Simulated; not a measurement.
CsPbF3: hydrostatic pressure series

Theory: DFT PBE, scalar-relativistic, plane waves, PAW. Run with 420 eV cutoff, 6×6×6 k-mesh, Gaussian smearing of 0.02 eV, no spin polarisation.

Starting point, cell and atoms relaxed:

```yaml
crystal:
  lattice:
    - [4.90539, 0.00000, 0.00000]
    - [0.00000, 4.90539, 0.00000]
    - [0.00000, 0.00000, 4.90539]
  atoms:
    - { symbol: Cs, position: [0.50000, 0.50000, 0.50000] }
    - { symbol: Pb, position: [0.00000, 0.00000, 0.00000] }
    - { symbol: F, position: [0.50000, 0.00000, 0.00000] }
    - { symbol: F, position: [0.00000, 0.50000, 0.00000] }
    - { symbol: F, position: [0.00000, 0.00000, 0.50000] }
```

Cell and atoms are relaxed at each pressure within the symmetry of the start, at zero temperature, so transitions that lower the symmetry aren't seen. The k-mesh given is that at zero pressure and may differ at others. a, b and c are the lengths of the cell vectors above. Gaps are Kohn–Sham gaps over the whole zone.

Spin-orbit coupling is left out, which matters for the bands and energies of heavy elements.

```tsv
P (GPa)	V (Å³/atom)	V/V0	a (Å)	b (Å)	c (Å)
-3	25.96	1.100	5.063	5.063	5.063
0	23.61	1.000	4.905	4.905	4.905
3	22.12	0.937	4.800	4.800	4.800
8	20.42	0.865	4.674	4.674	4.674
15	18.85	0.798	4.551	4.551	4.551
30	16.79	0.711	4.379	4.379	4.379
60	14.53	0.615	4.173	4.173	4.173
```

(1) What bulk modulus and pressure derivative fit these points?

(2) What does pressure do to the gap?

## Answers

(1) A third-order Birch–Murnaghan fit gives B0 = 39 GPa and B0' = 4.6.

(2) The gaps are 3.27 eV at -3 GPa, 2.96 eV at 0 GPa, 2.69 eV at 3 GPa, 2.29 eV at 8 GPa, 1.82 eV at 15 GPa, 1.02 eV at 30 GPa, metal at 60 GPa. It closes between 30 and 60 GPa.

Symmetry holds off the tilts and polar distortions that many cubic perovskites undergo.

Timing: 12 of the runs behind this (inputs of 5 atoms) took 6.6 to 29 s of wall time each (median 9.5 s), on one thread of Arm Neoverse V1. Of these: PBE cell relaxation, 10 s. Launch command: `dft run input.yaml --threads 1 --pin off --max-ram 2560MiB --backend cpu --events-out ev --progress --plain --runs-dir out`. The hosts were shared with other jobs. The program was a development build.
